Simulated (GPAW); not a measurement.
Runs of GPAW 26.7.0 on NaF (Villiaumite). The structure is cubic, space group Fm-3m (No. 225). The conventional cell has a = 4.640 Å, b = 4.640 Å, c = 4.640 Å, α = 90.00°, β = 90.00°, γ = 90.00°. Na (site symmetry m-3m) has 6 F at 2.32 Å as nearest neighbours. F (site symmetry m-3m) has 6 Na at 2.32 Å as nearest neighbours. 

```csv
task,level,potentials or basis,cell,k mesh,cutoff (eV),smearing,optimizer,fmax,max steps,target pressure,convergence,gap on the mesh (eV),pressure (GPa),relaxed volume (Å³/atom)
relaxation of cell and atoms,PBEsol,"PAW data sets generated in the run's folder for this functional, pw",relaxed to 10 GPa,10 × 10 × 10,800,fermi-dirac 0.05 eV,BFGS,0.02 eV/Å,60,10 GPa,density=1e-05 forces=0.0001,7.05,10.0,-
relaxation of cell and atoms,PBEsol,"PAW data sets generated in the run's folder for this functional, pw",relaxed to 5 GPa,10 × 10 × 10,800,fermi-dirac 0.05 eV,BFGS,0.02 eV/Å,60,5 GPa,density=1e-05 forces=0.0001,6.70,4.9,-
single point,PBEsol,"PAW data sets generated in the run's folder for this functional, pw",as given,10 × 10 × 10,800,fermi-dirac 0.05 eV,-,-,-,-,-,6.16,(a),-
relaxation of cell and atoms,PBEsol,"PAW data sets generated in the run's folder for this functional, pw",relaxed to 30 GPa,10 × 10 × 10,800,fermi-dirac 0.05 eV,BFGS,0.02 eV/Å,60,30 GPa,density=1e-05 forces=0.0001,(b),29.9,-
relaxation of cell and atoms,PBEsol,"PAW data sets generated in the run's folder for this functional, pw",relaxed,10 × 10 × 10,800,fermi-dirac 0.05 eV,BFGS,0.02 eV/Å,60,-,density=1e-05 forces=0.0001,6.28,0.0,12.21
dielectric tensor,LDA,"the program's PAW data sets (release 1.2.1) made for this functional, pw",as given,8 × 8 × 8,600,fermi-dirac 0.001 eV,-,-,-,-,-,5.94,-,-
relaxation of cell and atoms,PBEsol+D3(BJ)+ATM,"PAW data sets generated in the run's folder for this functional, pw",relaxed,10 × 10 × 10,800,fermi-dirac 0.05 eV,BFGS,0.02 eV/Å,60,-,density=1e-05 forces=0.0001,6.46,0.0,11.81
single point,PBEsol,"PAW data sets generated in the run's folder for this functional, pw","atoms moved at random, drawn with an rms of 0.05 Å",10 × 10 × 10,800,fermi-dirac 0.05 eV,-,-,-,-,-,6.16,-1.0,-
relaxation of cell and atoms,PBEsol,"PAW data sets generated in the run's folder for this functional, pw",relaxed to 2 GPa,10 × 10 × 10,800,fermi-dirac 0.05 eV,BFGS,0.02 eV/Å,60,2 GPa,density=1e-05 forces=0.0001,6.48,2.3,-
relaxation of cell and atoms,PBEsol+D3,"PAW data sets generated in the run's folder for this functional, pw",relaxed,10 × 10 × 10,800,fermi-dirac 0.05 eV,BFGS,0.02 eV/Å,60,-,density=1e-05 forces=0.0001,6.45,0.2,11.82
```

Alike in all rows: no spin polarisation.

Fill in the values left out.

(a) -1.1; (b) 8.09.

Caveats: the real-space grid changes only in steps as the cell moves (some runs); the volume moved by over 15 % at a fixed basis, so the end points are rough (some runs); the long-wavelength limit can be off by a per cent or two (some runs); an odd mesh through Γ misses points on the zone boundary, where band edges often lie (some runs).

Timing: 10 timed runs behind this (inputs of 2 atoms) took 12 s to 4.7 min of wall time each (median 98 s), on one thread of various Arm Neoverse and Intel Xeon processors. Among them: PBEsol+D3 cell relaxation, 54 s; PBEsol single point (2 runs), 12 s to 1.7 min each; PBEsol cell relaxation (5 runs), 93 s to 2.5 min each. The times give a sense of scale, and aren't a controlled comparison. The hosts were shared with other jobs.
